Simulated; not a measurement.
**ZrTiN2 under changes of volume**

One of the cells (10.980 Å³/atom); the others are scaled copies at fixed shape and fractional positions:

```
CELL_PARAMETERS angstrom
1.57391 0.90870 5.11815
-1.57391 0.90870 5.11815
0.00000 -1.81740 5.11815
ATOMIC_POSITIONS crystal
Zr 0.50000 0.50000 0.50000
Ti 0.00000 0.00000 0.00000
N 0.25633 0.25633 0.25633
N 0.74367 0.74367 0.74367
```

The cell comes from a database or a generator and needn't be the stable form of this composition.

* Program: an electronic-structure code
* Functional: PBEsol
* Potentials or basis: all-electron LAPW, scalar-relativistic
* Cutoff: 327 eV (chosen from the basis error)
* Basis error allowed: 0.001 eV/atom
* k mesh: 10 × 10 × 10
* Occupations: fermi-dirac, width 0.05 eV
* Spin: no spin polarisation

```tsv
volume (Å³/atom)	energy over the lowest point (meV/atom)	pressure (GPa)	largest force (eV/Å)
10.321	4.32	6.3	0.049
10.541	0.00	0.2	0.104
10.760	?	?	?
10.980	14.60	-10.3	0.201
11.200	31.94	-14.8	0.244
11.419	55.04	-18.8	0.283
11.639	83.32	-22.3	0.318
```

**Question.** What does the run at 10.760 Å³/atom give?

**Answer.** Energy over the lowest point 3.70 meV/atom; pressure -5.4 GPa; largest force 0.155 eV/Å.

Worked out: A Birch-Murnaghan fit of order 3 (a polynomial in V^(-2/3)) to the other rows has its minimum at 10.55 Å³/atom with B0 = V·E''(V) = 280 GPa and B' = 4.3 at fixed shape and positions, which overstates the stiffness. It gives 3.69 meV/atom at 10.760 Å³/atom, against the run's 3.70, and -dE/dV = -5.4 GPa, against -5.4.

Energies are extrapolated to zero smearing.

Timing: 7 timed runs behind this (PBEsol single point; inputs of 4 atoms) needed 33 to 35 s of wall time each (median 33 s), on 2 threads of Arm Neoverse V2. Launch command: `dft run input.yaml --threads 2 --pin off --max-ram 8192MiB --backend cpu --events-out ev --progress --plain --runs-dir out`. The hosts were shared, and the program was a development build.
